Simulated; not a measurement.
What does this script print? It uses the program's Python interface.

`tipbo3.py`:
```python
'''Independent-particle optical spectrum of TiPbO3.'''

from dataclasses import dataclass

import dft as az
import numpy as np


@dataclass(frozen=True)
class Settings:
    occupations: str = 'fixed'
    cutoff: int = 510
    xc: str = 'lda'


cfg = Settings()

vectors = np.array([
    [3.8992, 0.0, 0.0],
    [0.0, 3.8992, 0.0],
    [0.0, 0.0, 4.1499],
])
crystal = (
    az.Lattice.of(vectors)
    .atom('Ti', (0.5, 0.5, 0.5382))
    .atom('Pb', (0.0, 0.0, 0.0))
    .atom('O', (0.5, 0.5, 0.113))
    .atom('O', (0.5, 0.0, 0.615))
    .atom('O', (0.0, 0.5, 0.615))
)

setup = (
    crystal.calculation()
    .occupations(cfg.occupations)
    .kpoints(6)
    .basis(cfg.cutoff)
    .pseudopotentials('paw')
    .functional(cfg.xc)
    .optics(energy_step=0.1, nscf_kmesh=(6, 6, 6))
)
result = setup.run(threads=1, pin='off')
spectra = result.optics()
energy, filling = np.asarray(spectra.photon_energy_ev), spectra.band_filling
gapped = filling.kind == 'insulating'
eps1 = np.asarray(filling.eps1 if gapped else filling.eps1_interband)[:3].mean(axis=0)
eps2 = np.asarray(filling.eps2 if gapped else filling.eps2_interband)[:3].mean(axis=0)
print('filling:', filling.kind, '- valid up to', round(spectra.valid_up_to_ev, 2), 'eV,', spectra.n_bands, 'bands')
top = min(8, spectra.valid_up_to_ev)
# mean of xx, yy and zz; between bands only where the bands are partly filled
print('E (eV)    eps1      eps2')
for e in np.arange(0.5, top + 0.01, 0.5):
    print(f'{e:5.1f} {np.interp(e, energy, eps1):9.3f} {np.interp(e, energy, eps2):9.3f}')
if gapped:
    print('eps_inf, bands beyond those summed included:', np.round(filling.eps_inf[:3], 3))
print('f-sum electrons:', np.round(filling.get('f_sum_n_eff'), 3))
```

`python tipbo3.py` gives:
```text
filling: insulating - valid up to 4.0 eV, 27 bands
E (eV)    eps1      eps2
  0.5     5.958     0.000
  1.0     6.141     0.000
  1.5     6.491     0.000
  2.0     7.127     0.001
  2.5     8.300     0.192
  3.0    10.935     2.001
  3.5    11.399     5.011
  4.0     9.502     9.970
eps_inf, bands beyond those summed included: [7.788 7.788 7.62 ]
f-sum electrons: [9.04  9.04  9.831]
```

Caveats:
- Spin is left out of this run.
- Averages over directions belong to no single polarisation, least of all in layered crystals.
- Spin-orbit coupling, which matters for elements this heavy, is left out.
- The starting cell is as deposited in a crystallographic database; the results hold for this polymorph, which needn't be the stable one.
- Independent-particle spectra on Kohn-Sham bands hold no excitons, and semilocal gaps are too small.
- Processor time in the engine: 54 s on 1 thread of Intel(R) Xeon(R) Processor @ 2.30GHz, with other jobs on the host, peak memory 0.91 GiB.
